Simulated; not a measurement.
The following input was run with an electronic-structure code.

```yaml
crystal:
  lattice:
    - [8.4486369609, 0.0, 0.0]
    - [-4.2243184805, 7.3167342355, 0.0]
    - [0.0, 0.0, 26.5812554614]
  atoms:
    - { symbol: Al, position: [0.2222222222, 0.1111111111, 0.3009639635] }
    - { symbol: Al, position: [0.2222222222, 0.4444444444, 0.3009639635] }
    - { symbol: Al, position: [0.2222222222, 0.7777777778, 0.3009639635] }
    - { symbol: Al, position: [0.5555555556, 0.1111111111, 0.3009639635] }
    - { symbol: Al, position: [0.5555555556, 0.4444444444, 0.3009639635] }
    - { symbol: Al, position: [0.5555555556, 0.7777777778, 0.3009639635] }
    - { symbol: Al, position: [0.8888888889, 0.1111111111, 0.3009639635] }
    - { symbol: Al, position: [0.8888888889, 0.4444444444, 0.3009639635] }
    - { symbol: Al, position: [0.8888888889, 0.7777777778, 0.3009639635] }
    - { symbol: Al, position: [0.4444444444, 0.2222222222, 0.3899044364] }
    - { symbol: Al, position: [0.4444444444, 0.5555555556, 0.3899044364] }
    - { symbol: Al, position: [0.4444444444, 0.8888888889, 0.3899044364] }
    - { symbol: Al, position: [0.7777777778, 0.2222222222, 0.3899044364] }
    - { symbol: Al, position: [0.7777777778, 0.5555555556, 0.3899044364] }
    - { symbol: Al, position: [0.7777777778, 0.8888888889, 0.3899044364] }
    - { symbol: Al, position: [0.1111111111, 0.2222222222, 0.3899044364] }
    - { symbol: Al, position: [0.1111111111, 0.5555555556, 0.3899044364] }
    - { symbol: Al, position: [0.1111111111, 0.8888888889, 0.3899044364] }
    - { symbol: Al, position: [0.6666666667, 0.3333333333, 0.4789452932] }
    - { symbol: Al, position: [0.6666666667, 0.6666666667, 0.4789452932] }
    - { symbol: Al, position: [0.6666666667, 0.0, 0.4789452932] }
    - { symbol: Al, position: [0.0, 0.3333333333, 0.4789452932] }
    - { symbol: Al, position: [0.0, 0.6666666667, 0.4789452932] }
    - { symbol: Al, position: [0.0, 0.0, 0.4789452932] }
    - { symbol: Al, position: [0.3333333333, 0.3333333333, 0.4789452932] }
    - { symbol: Al, position: [0.3333333333, 0.6666666667, 0.4789452932] }
    - { symbol: Al, position: [0.3333333333, 0.0, 0.4789452932] }
    - { symbol: Al, position: [0.5087660436, 0.1091295343, 0.6444190424] }
    - { symbol: C, position: [0.5640900023, -0.0812255986, 0.6630599979] }
    - { symbol: H, position: [0.4370460042, -0.2075484547, 0.6708286302] }
    - { symbol: H, position: [0.6359538708, -0.1029267087, 0.632162285] }
    - { symbol: H, position: [0.6500228648, -0.0384087354, 0.696557287] }
    - { symbol: C, position: [0.4718168242, 0.1461423086, 0.5739408062] }
    - { symbol: H, position: [0.3281088414, 0.0589566161, 0.5643024353] }
    - { symbol: H, position: [0.5115116346, 0.2889737795, 0.5680945812] }
    - { symbol: H, position: [0.5555555556, 0.1111111111, 0.5504242345] }
    - { symbol: Cl, position: [0.4889605525, 0.2742748061, 0.7002440956] }
basis:
  ecutwfc: 420
kpoints:
  mp_grid: { grid: [3, 3, 1] }
hamiltonian:
  xc: pbe
  dispersion: d3bj
scf:
  occupations: { method: gaussian, width: 0.1 }
output:
  forces: true
  eigenvalues: true
  write_density: true
  write_potential: true
  elf: true
  volumetric_format: npy
relax:
  adjacent_minimum: "off"
  f_tol: 0.04
  max_steps: 100
  constraints: [{ sites: [0, 1, 2, 3, 4, 5, 6, 7, 8] }]
efield:
  axis: 3
  dipole_correction: true
  ramp_width: 0.04
```

Launched with
```bash
dft run input.yaml --threads 4 --pin off --max-ram 10240MiB --backend cpu --events-out ev --progress --plain --runs-dir out
```

All numbers below come from an electronic-structure code, DFT PBE+D3(BJ), scalar-relativistic, plane waves, PAW.

From the run's log, abridged:

```
Pseudopotentials: kind: paw
Pseudopotential: Al, paw, valence charge 3, recommended cutoff 420 eV (normal)
Pseudopotential: C, paw, valence charge 4, recommended cutoff 420 eV (normal)
Pseudopotential: H, paw, valence charge 1, recommended cutoff 420 eV (normal)
Pseudopotential: Cl, paw, valence charge 7, recommended cutoff 420 eV (normal)
Functional definition: PBE
Crystal: 37 atoms, lattice volume = 1643.158 Å³
Basis set: ecut = 420 eV, 32099 PW (Γ), exchange–correlation on 120×120×360 points (8 copies of the dense FFT grid, shifted against one another)
Bands: 90, of which v1, the nominal top of the filled ones, is band 53 counted from 1 (52 counted from 0)
Symmetry: 1 space group operations
Space group: P1 (ITA 1), of the structure as read, at distance tolerance 1.2e-4 Å
k-points: 5 of 9 (time reversal used)
Initial density: superposition of atomic densities (neutral atoms: chi_scale 0, normalization atom), corrected by the library's trained network
Initial wavefunctions: pseudopotential atomic-orbital guess
Functional: x = pbe(κ = 0.804, μ = 0.21951497), c = pbe(β = 0.06672455)
SCF iter   1: F=—  HF=-16729.368857 eV  |F-HF|=—  |Δ(HF+E_count)|=         —  Δρ=1.83e-3  dr2=2.00e-1  ethr=1.77e-3  p=-0.106 e·Å  D=-1.17e-2 V/Å  ΔV_dip=0.31 eV  dr2_dipole=7.68e-3  V_vac-E_F(+/−)=4.19/3.88 eV  ⟨swp⟩=11.2  Hψ=2942  notcnv=0  defer=24
efield: sawtooth ramp at fractional position 0.9806 (placed from the atoms, in the widest stretch of the axis that holds none; the zero of the levels goes with the place), width 0.0400; the density the first Hamiltonian is built on has a dipole p = -0.106 e·Å; the dipole correction subtracts the counter field D = -1.17e-2 V/Å, which shifts the + side's vacuum level by +0.31 eV against the − side's; the planar-averaged density in the ramp window peaks in size at 1.1e-5 e/Å³
SCF iter   2: F=—  HF=-16729.362107 eV  |F-HF|=—  |Δ(HF+E_count)|=   6.75e-3  Δρ=1.33e-3  dr2=4.95e-2  ethr=1.91e-4  p=-0.011 e·Å  D=-1.25e-3 V/Å  ΔV_dip=0.03 eV  dr2_dipole=2.08e-3  V_vac-E_F(+/−)=3.87/3.84 eV  ⟨swp⟩=2.0  Hψ=809  notcnv=0  defer=76
SCF iter   3: F=—  HF=-16729.361070 eV  |F-HF|=—  |Δ(HF+E_count)|=   1.04e-3  Δρ=1.11e-3  dr2=3.19e-2  ethr=4.72e-5  p=-0.036 e·Å  D=-3.93e-3 V/Å  ΔV_dip=0.10 eV  dr2_dipole=7.59e-4  V_vac-E_F(+/−)=3.92/3.82 eV  ⟨swp⟩=2.8  Hψ=594  notcnv=0  defer=76
SCF iter   4: F=—  HF=-16729.353429 eV  |F-HF|=—  |Δ(HF+E_count)|=   7.64e-3  Δρ=1.98e-4  dr2=3.04e-3  ethr=3.04e-5  p=-0.033 e·Å  D=-3.62e-3 V/Å  ΔV_dip=0.10 eV  dr2_dipole=3.15e-4  V_vac-E_F(+/−)=3.90/3.80 eV  ⟨swp⟩=2.0  Hψ=703  notcnv=0  defer=76
SCF iter   5: F=—  HF=-16729.353219 eV  |F-HF|=—  |Δ(HF+E_count)|=   2.10e-4  Δρ=9.07e-5  dr2=6.57e-4  ethr=2.90e-6  p=-0.029 e·Å  D=-3.18e-3 V/Å  ΔV_dip=0.08 eV  dr2_dipole=1.11e-4  V_vac-E_F(+/−)=3.88/3.79 eV  ⟨swp⟩=2.0  Hψ=537  notcnv=0  defer=76
SCF iter   6: F=—  HF=-16729.353184 eV  |F-HF|=—  |Δ(HF+E_count)|=   3.54e-5  Δρ=3.42e-5  dr2=9.05e-5  ethr=6.26e-7  p=-0.029 e·Å  D=-3.15e-3 V/Å  ΔV_dip=0.08 eV  dr2_dipole=1.98e-5  V_vac-E_F(+/−)=3.87/3.79 eV  ⟨swp⟩=2.0  Hψ=549  notcnv=0  defer=76
SCF iter   7: F=-16729.353172 eV  HF=-16729.353188 eV  |F-HF|=1.51e-5  |Δ(HF+E_count)|=   3.77e-6  Δρ=1.61e-5  dr2=1.99e-5  ethr=3.81e-8  p=-0.030 e·Å  D=-3.26e-3 V/Å  ΔV_dip=0.09 eV  dr2_dipole=2.79e-6  V_vac-E_F(+/−)=3.87/3.78 eV  ⟨swp⟩=67.6  Hψ=7148  notcnv=0
SCF 1 converged in 7 iterations: F = -16729.353172 eV  dr2 = 1.99e-5
relax step   1: F+E_penalty+E_count = -16729.35317247 eV  Δ(F+E_penalty+E_count) = +0.000e0 eV  max|allowed force component| = 1.302e0 eV/Å  Δτ_max = 0.0000 Å  (7 SCF iters, dr2 threshold 4.00e-5 eV, accepted)
Initial density: handed on by an earlier stage of this run
Initial wavefunctions: those handed on with the density
SCF iter   1: F=—  HF=-16729.782961 eV  |F-HF|=—  |Δ(HF+E_count)|=         —  Δρ=6.82e-3  dr2=6.58e-1  ethr=6.23e-4  p=-0.030 e·Å  D=-3.26e-3 V/Å  ΔV_dip=0.09 eV  dr2_dipole=1.09e-4  V_vac-E_F(+/−)=3.91/3.83 eV  ⟨swp⟩=1.0  Hψ=1922  notcnv=0  defer=119
efield: sawtooth ramp at fractional position 0.9806 (handed on by an earlier solve), width 0.0400; the density the first Hamiltonian is built on has a dipole p = -0.030 e·Å; the dipole correction subtracts the counter field D = -3.26e-3 V/Å, which shifts the + side's vacuum level by +0.09 eV against the − side's; the planar-averaged density in the ramp window peaks in size at 1.7e-7 e/Å³
SCF iter   2: F=—  HF=-16729.706777 eV  |F-HF|=—  |Δ(HF+E_count)|=   7.62e-2  Δρ=2.98e-3  dr2=2.24e-1  ethr=6.23e-4  p=-0.122 e·Å  D=-1.35e-2 V/Å  ΔV_dip=0.36 eV  dr2_dipole=1.09e-3  V_vac-E_F(+/−)=4.16/3.81 eV  ⟨swp⟩=2.6  Hψ=661  notcnv=0  defer=119
SCF iter   3: F=—  HF=-16729.634207 eV  |F-HF|=—  |Δ(HF+E_count)|=   7.26e-2  Δρ=1.02e-3  dr2=2.87e-2  ethr=2.13e-4  p=-0.057 e·Å  D=-6.22e-3 V/Å  ΔV_dip=0.17 eV  dr2_dipole=1.01e-4  V_vac-E_F(+/−)=3.97/3.81 eV  ⟨swp⟩=2.0  Hψ=772  notcnv=0  defer=119
SCF iter   4: F=—  HF=-16729.628021 eV  |F-HF|=—  |Δ(HF+E_count)|=   6.19e-3  Δρ=3.59e-4  dr2=4.85e-3  ethr=2.73e-5  p=-0.078 e·Å  D=-8.63e-3 V/Å  ΔV_dip=0.23 eV  dr2_dipole=2.89e-4  V_vac-E_F(+/−)=4.04/3.81 eV  ⟨swp⟩=2.0  Hψ=530  notcnv=0  defer=119
SCF iter   5: F=—  HF=-16729.627380 eV  |F-HF|=—  |Δ(HF+E_count)|=   6.41e-4  Δρ=1.01e-4  dr2=1.06e-3  ethr=4.62e-6  p=-0.080 e·Å  D=-8.76e-3 V/Å  ΔV_dip=0.23 eV  dr2_dipole=1.35e-4  V_vac-E_F(+/−)=4.04/3.81 eV  ⟨swp⟩=2.0  Hψ=521  notcnv=0  defer=119
SCF iter   6: F=—  HF=-16729.627397 eV  |F-HF|=—  |Δ(HF+E_count)|=   1.77e-5  Δρ=6.77e-5  dr2=2.50e-4  ethr=1.01e-6  p=-0.079 e·Å  D=-8.67e-3 V/Å  ΔV_dip=0.23 eV  dr2_dipole=1.84e-5  V_vac-E_F(+/−)=4.04/3.81 eV  ⟨swp⟩=2.2  Hψ=588  notcnv=0  defer=119
SCF iter   7: F=-16729.627354 eV  HF=-16729.627371 eV  |F-HF|=1.76e-5  |Δ(HF+E_count)|=   2.61e-5  Δρ=1.78e-5  dr2=1.94e-5  ethr=9.52e-8  p=-0.081 e·Å  D=-8.87e-3 V/Å  ΔV_dip=0.24 eV  dr2_dipole=4.27e-6  V_vac-E_F(+/−)=4.04/3.81 eV  ⟨swp⟩=45.2  Hψ=5769  notcnv=0
SCF 2 converged in 7 iterations: F = -16729.627354 eV  dr2 = 1.94e-5
relax step   2: F+E_penalty+E_count = -16729.62735379 eV  Δ(F+E_penalty+E_count) = -2.742e-1 eV  max|allowed force component| = 4.180e-1 eV/Å  Δτ_max = 0.1945 Å  (7 SCF iters, dr2 threshold 1.00e-4 eV, accepted)
   ...
efield: sawtooth ramp at fractional position 0.9806 (handed on by an earlier solve), width 0.0400; the density the first Hamiltonian is built on has a dipole p = -0.099 e·Å; the dipole correction subtracts the counter field D = -1.09e-2 V/Å, which shifts the + side's vacuum level by +0.29 eV against the − side's; the planar-averaged density in the ramp window peaks in size at 3.1e-7 e/Å³
SCF iter   2: F=—  HF=-16730.818616 eV  |F-HF|=—  |Δ(HF+E_count)|=   6.27e-5  Δρ=8.33e-6  dr2=2.20e-6  ethr=6.02e-9  p=-0.098 e·Å  D=-1.08e-2 V/Å  ΔV_dip=0.29 eV  dr2_dipole=4.89e-9  V_vac-E_F(+/−)=4.06/3.77 eV  ⟨swp⟩=2.0  Hψ=594  notcnv=0
SCF iter   3: F=—  HF=-16730.818616 eV  |F-HF|=—  |Δ(HF+E_count)|=   8.29e-9  Δρ=4.67e-6  dr2=8.83e-7  ethr=2.10e-9  p=-0.098 e·Å  D=-1.08e-2 V/Å  ΔV_dip=0.29 eV  dr2_dipole=2.86e-8  V_vac-E_F(+/−)=4.06/3.77 eV  ⟨swp⟩=2.0  Hψ=560  notcnv=0
SCF iter   4: F=-16730.818616 eV  HF=-16730.818616 eV  |F-HF|=5.02e-8  |Δ(HF+E_count)|=   5.26e-8  Δρ=1.01e-6  dr2=4.23e-8  ethr=9.52e-11  p=-0.098 e·Å  D=-1.08e-2 V/Å  ΔV_dip=0.29 eV  dr2_dipole=6.66e-9  V_vac-E_F(+/−)=4.06/3.77 eV  ⟨swp⟩=15.8  Hψ=3534  notcnv=0
SCF 53 converged in 4 iterations: F = -16730.818616 eV  dr2 = 4.23e-8
relax step  53: F+E_penalty+E_count = -16730.81861591 eV  Δ(F+E_penalty+E_count) = -3.742e-6 eV  max|allowed force component| = 1.085e-2 eV/Å  Δτ_max = 0.0000 Å  (4 SCF iters, accepted)
WARN: The output density's exchange-correlation potential varies sharply where the density is thin. Do not read a vacuum level from v_tot or v_xc, or from such a field of the output density. On a cell that repeats whose density bears no net charge and no dipole along the vacuum's axis use v_es (v_loc + v_h of the components); under efield.dipole_correction with no amplitude use v_es + v_field, which holds any external_charges[].barrier, or the levels of the report's work_function block, which leave it out; under a non-zero efield.amplitude the vacuum is tilted and has no level; on a cell that repeats and bears such a dipole with no correction it is tilted too, and efield.dipole_correction wi ...
SCF converged after 4 iterations
Free energy (F): -16730.818616 eV
Harris-Foulkes:  -16730.818616 eV  (|F-HF|=5.02e-8)
Internal energy: -16730.715247 eV  (E = F + TS)
E sigma→0 (E₀):  -16730.766932 eV
Entropy (-TS):   -0.103369 eV (-2.794 meV/atom)
Fermi energy:    -0.240691 eV
Dipole field:    D = -0.010789 V/Å  (p = -0.097971 e·Å, saw-weighted, corrected)
Work function:   Φ+ = 4.0591 eV   Φ− = 3.7723 eV
Levels:          The Fermi level and band energies are counted from a zero that moves with the ramp; work functions are not
--- Per-component energies (eV) ---
  E_band       = -542.917813
  E_kinetic    = 1040.010118
  E_local      = -28762.469586  (includes V_loc(G=0)·N_el)
  E_nonlocal   = 386.744984
  E_hartree    = 14006.761500
  E_xc         = -1355.295412
  E_vxc        = -1101.520053  (∫ρ·V_xc dr)
  E_paw        = -13946.773868  (= ΣΔE_a)
  E_vpaw       = -117.279069  (= ΣTr[D̂ρ^β])
  E_aug_tail   = -0.008105  (compensation charges beyond the density's cutoff)
  E_efield     = 0.000529  (sawtooth field / dipole correction)
  E_vefield    = -1.908905  (∫n·V_field dr)
  E_ewald      = 11907.473870
  E_disp       = -7.159278  (pairwise vdW)
  E_smearing   = -0.103369  (= −TS)
--- Forces (eV/Å), atoms counted from 1 ---
  atom   1  Al     0.04587583     0.03791511     0.03954907
  atom   2  Al     0.00302691     0.05456444    -0.06127643
  atom   3  Al     0.02792064    -0.02045985     0.01329421
  atom   4  Al     0.00404296    -0.05390166     0.06751818
  atom   5  Al    -0.02719176     0.00645243    -0.02160059
  atom   6  Al    -0.03526641    -0.01616348     0.03092975
  atom   7  Al    -0.04359285     0.03312319     0.05067721
  atom   8  Al     0.02115886     0.01541521    -0.02593919
  atom   9  Al     0.01026426    -0.04885719    -0.05459825
  atom  10  Al    -0.00098144    -0.00228846    -0.00047164
  atom  11  Al    -0.00030139    -0.00079771    -0.00272410
  atom  12  Al     0.00739173     0.00443764    -0.00245947
  atom  13  Al    -0.00378391    -0.00251432    -0.00159695
  atom  14  Al     0.00386132    -0.00259464    -0.00293122
  atom  15  Al    -0.00166812     0.00284153    -0.00392119
  atom  16  Al    -0.00030728     0.00051822    -0.00519882
  atom  17  Al     0.00104025     0.00255960    -0.00361326
  atom  18  Al     0.00010666    -0.00132336    -0.00413370
  atom  19  Al     0.00015698     0.00323113    -0.00146842
  atom  20  Al     0.00194229    -0.00076750    -0.00151716
  atom  21  Al    -0.00035779     0.00240670     0.00014519
  atom  22  Al    -0.00250905    -0.00217799     0.00281977
  atom  23  Al    -0.00271247    -0.00169217    -0.00265624
  atom  24  Al     0.00030838     0.00356614     0.00046406
  atom  25  Al     0.00004693    -0.00168707    -0.00022553
  atom  26  Al    -0.00219035    -0.00246860    -0.00141920
  atom  27  Al    -0.00095383     0.00008053     0.00087325
  atom  28  Al    -0.00401804     0.00204892    -0.00067242
  atom  29  C     -0.01046118    -0.00086931    -0.00705835
  atom  30  H      0.00603022     0.00891543    -0.00375749
  atom  31  H     -0.00293620    -0.00073254     0.00704063
  atom  32  H      0.00372595    -0.00208658    -0.00882287
  atom  33  C      0.01085482    -0.00838064     0.00706436
  atom  34  H      0.00152532    -0.00188323     0.00018004
  atom  35  H     -0.00076322    -0.00441818     0.00629091
  atom  36  H     -0.00659524    -0.00080901    -0.00326208
  atom  37  Cl    -0.00271918    -0.00120914    -0.00558308
--- Band table (eV; the first three rows and the last of 5) ---
  k-point 0: bands = ["-16.7750", "-13.0057", "-12.7492", "-11.0009", "-9.3959", "-8.3287", "-8.3101", "-8.2994", "-8.2876", "-8.2723", "-8.1887", "-7.2945", "-6.9155", "-6.7350", "-6.7231", "-6.7034", "-6.6833", "-6.6601", "-6.3073", "-5.9809", "-5.8038", "-5.7600", "-5.6831", "-5.5081", "-4.6827", "-4.4708", "-4.1417", "-4.1408", "-4.1192", "-3.9731", "-3.9563", "-3.8589", "-3.3465", "-3.0804", "-3.0574", "-3.0414", "-3.0038", "-2.9001", "-2.8923", "-2.8122", "-1.9509", "-1.9437", "-1.5635", "-1.1879", "-1.1832", "-1.1478", "-1.1275", "-1.1116", "-1.1053", "-1.0986", "-1.0480", "-0.8004", "-0.3316", "-0.3072", "-0.3058", "-0.2691", "-0.2209", "-0.1913", "-0.0776", "1.0356", "1.1079", "1.17 ...
  k-point 1: bands = ["-16.7748", "-13.0073", "-12.7496", "-10.6966", "-9.7849", "-9.0975", "-8.8867", "-8.8709", "-8.2106", "-7.4264", "-7.2876", "-7.1110", "-7.0926", "-6.8308", "-6.5073", "-6.2233", "-6.1131", "-5.9511", "-5.8109", "-5.7961", "-5.7602", "-5.4253", "-5.3940", "-5.3162", "-5.3105", "-5.1463", "-4.8643", "-4.7624", "-4.4980", "-4.3468", "-4.1160", "-3.7388", "-3.7037", "-3.5761", "-3.1762", "-3.1171", "-3.0600", "-2.8049", "-2.7452", "-2.7194", "-2.4255", "-2.2512", "-1.8028", "-1.7179", "-1.6664", "-1.5776", "-1.5443", "-1.4150", "-1.3868", "-0.9016", "-0.8909", "-0.2023", "-0.1803", "-0.1272", "-0.0763", "0.0381", "0.1465", "0.2214", "0.4941", "0.8319", "1.0185", "1.2350", ...
  k-point 2: bands = ["-16.7749", "-12.9975", "-12.7600", "-10.6964", "-9.7851", "-9.1004", "-8.8947", "-8.8598", "-8.2097", "-7.4139", "-7.3155", "-7.1136", "-7.0837", "-6.8335", "-6.5002", "-6.2105", "-6.0872", "-5.9606", "-5.8486", "-5.8121", "-5.7291", "-5.4441", "-5.4232", "-5.3328", "-5.3071", "-5.1615", "-4.7765", "-4.6628", "-4.4815", "-4.4077", "-4.1930", "-3.7308", "-3.6927", "-3.5708", "-3.1900", "-3.1050", "-3.0154", "-2.8653", "-2.7440", "-2.7340", "-2.4108", "-2.2303", "-1.8019", "-1.7218", "-1.6750", "-1.5943", "-1.5093", "-1.4452", "-1.3929", "-0.9201", "-0.8958", "-0.2767", "-0.1716", "-0.1011", "-0.0527", "0.0258", "0.1663", "0.2644", "0.5289", "0.8081", "1.0137", "1.2418", ...
  k-point 4: bands = ["-16.7749", "-12.9973", "-12.7602", "-10.6964", "-9.7853", "-9.1002", "-8.8946", "-8.8599", "-8.2099", "-7.4159", "-7.3141", "-7.1119", "-7.0851", "-6.8332", "-6.5023", "-6.2089", "-6.0902", "-5.9684", "-5.8380", "-5.8026", "-5.7370", "-5.4404", "-5.4303", "-5.3304", "-5.3026", "-5.1670", "-4.7716", "-4.6669", "-4.4760", "-4.4113", "-4.1918", "-3.7350", "-3.6899", "-3.5720", "-3.1854", "-3.1123", "-3.0141", "-2.8685", "-2.7411", "-2.7337", "-2.4039", "-2.2213", "-1.8045", "-1.7252", "-1.6766", "-1.5994", "-1.5152", "-1.4495", "-1.3955", "-0.9236", "-0.8929", "-0.2762", "-0.1698", "-0.0950", "-0.0466", "0.0305", "0.1682", "0.2594", "0.5271", "0.8093", "1.0228", "1.2397", ...
--- Relaxed structure (53 steps of the walk, 52 accepted, 0 SCFs on fresh bases) ---
  F+E_penalty+E_count = -16730.81861591 eV   max|allowed force component| = 1.085e-2 eV/Å
  atoms:
    - { symbol: Al, position: [0.22222222, 0.1111111111, 0.30096396] }
    - { symbol: Al, position: [0.22222222, 0.4444444444, 0.30096396] }
    - { symbol: Al, position: [0.22222222, 0.77777777, 0.30096396] }
    - { symbol: Al, position: [0.55555555, 0.1111111111, 0.30096396] }
    - { symbol: Al, position: [0.5555555556, 0.4444444444, 0.30096396] }
    - { symbol: Al, position: [0.5555555556, 0.77777777, 0.30096396] }
    - { symbol: Al, position: [0.88888888, 0.1111111111, 0.30096396] }
    - { symbol: Al, position: [0.88888888, 0.4444444444, 0.30096396] }
    - { symbol: Al, position: [0.8888888889, 0.77777777, 0.30096396] }
    - { symbol: Al, position: [0.44510985, 0.22000312, 0.39062226] }
    - { symbol: Al, position: [0.44396173, 0.55182524, 0.39016161] }
    - { symbol: Al, position: [0.44406092, 0.88792848, 0.39129948] }
    - { symbol: Al, position: [0.77554319, 0.22004176, 0.39083921] }
    - { symbol: Al, position: [0.77602345, 0.55157649, 0.39016554] }
    - { symbol: Al, position: [0.77936744, 0.88699811, 0.39011034] }
    - { symbol: Al, position: [0.10864096, 0.21671208, 0.39044270] }
    - { symbol: Al, position: [0.10852901, 0.55176558, 0.39007445] }
    - { symbol: Al, position: [0.10857504, 0.88733989, 0.39004126] }
    - { symbol: Al, position: [0.66993070, 0.33650683, 0.49219991] }
    - { symbol: Al, position: [0.66712903, 0.66453063, 0.47851784] }
    - { symbol: Al, position: [0.66792173, -0.00306360, 0.47946504] }
    - { symbol: Al, position: [-0.00180064, 0.33120550, 0.47863349] }
    - { symbol: Al, position: [-1.47867537e-5, 0.66509994, 0.47843878] }
    - { symbol: Al, position: [0.00010258, -0.00175328, 0.47941423] }
    - { symbol: Al, position: [0.33566286, 0.33095972, 0.47883077] }
    - { symbol: Al, position: [0.33188991, 0.66185206, 0.47881085] }
    - { symbol: Al, position: [0.33155048, -0.00259769, 0.47929900] }
    - { symbol: Al, position: [0.51398844, 0.02032848, 0.57280096] }
    - { symbol: C, position: [0.66441860, -0.07460237, 0.60294667] }
    - { symbol: H, position: [0.64775608, -0.07475967, 0.64410408] }
    - { symbol: H, position: [0.61948454, -0.21574506, 0.59133770] }
    - { symbol: H, position: [0.81071224, 0.00955237, 0.59441714] }
    - { symbol: C, position: [0.26681053, -0.05990451, 0.59998231] }
    - { symbol: H, position: [0.17062264, -0.20558373, 0.59316854] }
    - { symbol: H, position: [0.28357859, -0.03920738, 0.64104329] }
    - { symbol: H, position: [0.20457311, 0.01885332, 0.58605494] }
    - { symbol: Cl, position: [0.67414772, 0.33447605, 0.58358655] }
```

The relaxation met its thresholds.

The run took 24 min on 4 threads of Intel(R) Xeon(R) Platinum 8259CL CPU @ 2.50GHz (Skylake/Cascade Lake) (shared host), peak memory 3.3 GiB.

Spin polarisation was left out, and a magnetic state may lie lower.